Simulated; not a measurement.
**Energy ranking of MoBr2 structures**

These are results of an electronic-structure code, DFT PBE, scalar-relativistic, plane waves, PAW, not measurements. All cells share a 420 eV cutoff and Γ-centred k meshes spaced at most about 0.3 Å⁻¹ (about 0.25 or finer for metals, 2π included). Spin is collinear in cells that carry moments; the others ran without spin or lost their moments.

Formation energies are uncorrected and refer to the elements' standard structures at the same level. The references include crystalline Br.

These are static total energies at zero pressure. The comparison covers the computed candidates alone. For metals, differences of a few meV/atom aren't resolved. No dispersion correction is applied, so the spacing and binding between layers, chains or molecules are poorly described (Cmce, P2_1/m, C2/m at 25.6 Å³/atom, C2/m at 27.7 Å³/atom, R-3m and others), and this can change margins and order among such cells. Kohn–Sham gaps at this level usually fall short of measured ones. The reference form of Br is held partly by dispersion forces, which this level lacks. The magnetic state reached may not be the lowest.

Invented guesses and database cells were relaxed alike, and ends that match in structure, energy and magnetic state were merged. ΔE counts from the first row. Coordination counts Br atoms around Mo (those within 1.25 times the shortest such distance or 1.15 times the sum of covalent radii). The ends were matched against large subsets of the Crystallography Open Database and the Materials Project, so a missing match doesn't prove that a structure is unreported.

| # | reached from | type and space group | atoms | Å³/atom | coordination | ΔE (meV/atom) | gap on mesh (eV) | moments | in databases |
| --- | --- | --- | --- | --- | --- | --- | --- | --- | --- |
| 1 | a Materials Project cell | Cmce (No. 64) | 36 | 33.6 | Mo 5 | 0 | 2.16 | none | Materials Project |
| 2 | a relaxed cell, shaken at random and relaxed again | P2_1/m (No. 11) | 6 | 27.0 | Mo 6 | 561 | 0.00 | parallel, 0.4 μB | no match |
| 3 | a cell proposed by chemical analogy | C2/m (No. 12) | 3 | 25.6 | Mo 6 | 604 | 0.00 | none | no match |
| 4 | a cell proposed by chemical analogy | C2/m (No. 12) | 6 | 27.7 | Mo 6 | 649 | 0.00 | opposed, 1.1 μB | no match |
| 5 | CdCl2 type (R-3m) | cadmium chloride, R-3m (No. 166) | 3 | 29.0 | Mo 6 | 657 | 0.00 | parallel, 1.5 μB | no match |
| 6 | random cell | Cmmm (No. 65) | 3 | 46.4 | Mo 4 | 761 | 0.83 | parallel, 2.8 μB | no match |
| 7 | random cell | P4_2/mmc (No. 131) | 6 | 37.8 | Mo 4 | 788 | 0.00 | parallel, 2.6 μB | no match |

The lowest: Space group Cmce (No. 64), orthorhombic, a = 16.482 Å, b = 12.111 Å, c = 12.109 Å. Around Mo on a site of symmetry m lie 5 Br at 2.61–2.70 Å and 4 Mo at 2.64 Å; Mo on a second site of symmetry m is surrounded by 5 Br at 2.61–2.70 Å and 4 Mo at 2.64 Å; Mo on a site of symmetry 2 has 5 Br at 2.57–2.63 Å and 4 Mo at 2.64 Å; Br on a site of symmetry m is surrounded by 2 Mo at 2.70 Å; around Br on a site of symmetry 2 lies 1 Mo at 2.57 Å; 2 more sites not described. Its energy over the elements is −0.700 eV/atom. Whether it is stable depends on the other phases of the system, which aren't compared here. Materials Project cells can be hypothetical, and an observed structure of this formula, if there is one, may be missing.

```yaml
crystal:
  lattice:
    - [8.24082, -6.05534, 0.00000]
    - [8.24082, 6.05534, 0.00000]
    - [0.00000, 0.00000, 12.10859]
  atoms:
    - { symbol: Mo, position: [0.92915, 0.07085, 0.86335] }
    - { symbol: Mo, position: [0.57085, 0.42915, 0.36335] }
    - { symbol: Mo, position: [0.42915, 0.57085, 0.63665] }
    - { symbol: Mo, position: [0.07085, 0.92915, 0.13664] }
    - { symbol: Mo, position: [0.13664, 0.86336, 0.92919] }
    - { symbol: Mo, position: [0.36336, 0.63664, 0.42919] }
    - { symbol: Mo, position: [0.63664, 0.36336, 0.57081] }
    - { symbol: Mo, position: [0.86336, 0.13664, 0.07081] }
    - { symbol: Mo, position: [0.61372, 0.61372, 0.50000] }
    - { symbol: Mo, position: [0.88628, 0.88628, 0.00000] }
    - { symbol: Mo, position: [0.38628, 0.38628, 0.50000] }
    - { symbol: Mo, position: [0.11372, 0.11372, 0.00000] }
    - { symbol: Br, position: [0.34159, 0.65841, 0.84163] }
    - { symbol: Br, position: [0.15841, 0.84159, 0.34163] }
    - { symbol: Br, position: [0.84159, 0.15841, 0.65837] }
    - { symbol: Br, position: [0.65841, 0.34159, 0.15837] }
    - { symbol: Br, position: [0.76973, 0.76973, 0.50000] }
    - { symbol: Br, position: [0.73027, 0.73027, 0.00000] }
    - { symbol: Br, position: [0.23027, 0.23027, 0.50000] }
    - { symbol: Br, position: [0.26973, 0.26973, 0.00000] }
    - { symbol: Br, position: [0.68158, 0.09450, 0.93412] }
    - { symbol: Br, position: [0.81842, 0.40550, 0.43412] }
    - { symbol: Br, position: [0.40550, 0.81842, 0.56588] }
    - { symbol: Br, position: [0.09450, 0.68158, 0.06588] }
    - { symbol: Br, position: [0.04602, 0.17778, 0.20653] }
    - { symbol: Br, position: [0.45398, 0.32222, 0.70653] }
    - { symbol: Br, position: [0.32222, 0.45398, 0.29347] }
    - { symbol: Br, position: [0.17778, 0.04602, 0.79347] }
    - { symbol: Br, position: [0.95398, 0.82222, 0.79347] }
    - { symbol: Br, position: [0.54602, 0.67778, 0.29347] }
    - { symbol: Br, position: [0.67778, 0.54602, 0.70653] }
    - { symbol: Br, position: [0.82222, 0.95398, 0.20653] }
    - { symbol: Br, position: [0.90550, 0.31842, 0.93412] }
    - { symbol: Br, position: [0.59450, 0.18158, 0.43412] }
    - { symbol: Br, position: [0.18158, 0.59450, 0.56588] }
    - { symbol: Br, position: [0.31842, 0.90550, 0.06588] }
```

The second: Space group P2_1/m (No. 11), monoclinic, a = 6.322 Å, b = 3.368 Å, c = 7.850 Å, β = 104.1°. Mo has 3 Br at 2.54 Å, 3 Br at 2.71–2.80 Å and 2 Mo at 2.93 Å; Br on its first site has 3 Mo at 2.71–2.80 Å; around Br on its second site lie 3 Mo at 2.54 Å. Counting Br atoms around Mo, the first has Mo 5 and the second has Mo 6. Cells relaxed within their symmetry can be saddle points.

```yaml
crystal:
  lattice:
    - [6.32180, 0.00000, 0.00000]
    - [0.00000, 3.36763, 0.00000]
    - [-1.91508, 0.00000, 7.61263]
  atoms:
    - { symbol: Mo, position: [0.19370, 0.25000, 0.51998] }
    - { symbol: Mo, position: [0.80631, 0.75000, 0.48002] }
    - { symbol: Br, position: [0.62222, 0.25000, 0.69083] }
    - { symbol: Br, position: [0.13034, 0.75000, 0.74484] }
    - { symbol: Br, position: [0.37778, 0.75000, 0.30917] }
    - { symbol: Br, position: [0.86966, 0.25000, 0.25516] }
```

Some types were kept out of the candidates beforehand, so the set may lack a known form.
